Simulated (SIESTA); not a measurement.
GaP:

```
Ga P
1.0
     3.84172    0.00000    0.00000
    -1.92086    3.32703    0.00000
     0.00000    0.00000    6.33293
Ga P
2 2
Direct
  0.33333 0.66667 0.00005
  0.66667 0.33333 0.50005
  0.33333 0.66667 0.37395
  0.66667 0.33333 0.87395
```

Measurements of this composition are mostly on another form, of space group No. 216.

Base run:

- Program: SIESTA 5.4.2
- Functional: vdW-DF-cx
- Potentials or basis: PseudoDojo 0.4 standard (PBE files)
- Basis: DZP (energy shift 0.003 Ry; two zetas on semicore shells)
- Grid cutoff: 800 Ry
- Energy shift: 0.003 Ry
- k mesh: 8 × 8 × 4
- Occupations: fermi-dirac, width 0.05 eV
- Spin: no spin polarisation

Its results: band gap on the k mesh 1.31 eV, direct; pressure 1.5 GPa; largest force 0.020 eV/Å.

The run is repeated on the same cell with these changes: functional from vdW-DF-cx to BLYP. What comes out?

Band gap on the k mesh 1.35 eV, direct; pressure 6.8 GPa; largest force 0.017 eV/Å.

Caveats: the potentials were made for another functional, which shifts forces and pressure; the basis of atomic orbitals isn't converged, which shifts pressures, moduli and gaps.

Wall time of the runs with 4 atoms in the input: BLYP band structure, 1.9 min; vdW-DF-cx band structure, 2.9 min. They ran on one thread of Intel Xeon Platinum 8488C (Sapphire Rapids). Launch command of the longer: `siesta GaP.fdf > GaP.out 2>&1`. Each time covers all that its run computed. The hosts were shared, so the times are rough.
